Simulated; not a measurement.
## MoP₂: a faulty run and its cure

Someone meant to compute MoP₂ with PBE, plane waves and PAW and wrote this input.

```yaml
crystal:
  lattice:
    - [1.5816962839, -5.5984783355, 0.0]
    - [1.5816962839, 5.5984783355, 0.0]
    - [0.0, 0.0, 4.99442287]
  atoms:
    - { symbol: Mo, position: [0.90647496, 0.09352504, 0.49906604] }
    - { symbol: Mo, position: [0.09352504, 0.90647496, 0.99906604] }
    - { symbol: P, position: [0.5691203, 0.4308797, 0.38022744] }
    - { symbol: P, position: [0.4308797, 0.5691203, 0.88022744] }
    - { symbol: P, position: [0.29964667, 0.70035333, 0.19570753] }
    - { symbol: P, position: [0.70035333, 0.29964667, 0.69570753] }
basis:
  ecutwfc: 420
kpoints:
  mp_grid: { grid: [12, 12, 8] }
hamiltonian:
  xc: pbe
scf:
  occupations: { method: gaussian, width: 0.1 }
  n_extra_bands: 0
output:
  forces: true
  stress: true
  eigenvalues: true
```

Command:

```bash
dft run input.yaml --threads 1 --pin off --max-ram 2560MiB --backend cpu --events-out ev --progress --plain --runs-dir out
```

Output, shortened:

```text
Error: inconsistent input (scf.n_extra_bands, scf.occupations.method): n_bands = 24 leaves no empty band above the 24 bands per channel that the deck's 48 electrons occupy, and the occupations search for the Fermi level (a smearing at a finite width, or tetrahedra): a level found among occupied bands alone can fill a metal as an insulator …
```

Task: Name the fault and the cure.

Result: The fault is no empty bands beside a smearing. A smearing spreads electrons over states above the Fermi level, and these must be among the bands solved. The cure is more bands.

The change to the input:

```diff
 scf:
-  n_extra_bands: 0
```

The mended run converges, with no gap, a largest force of 0.320 eV/Å.

The mended run took 51 s on 1 thread of Intel(R) Xeon(R) Processor @ 2.70GHz, on a shared host, peak memory 0.68 GiB.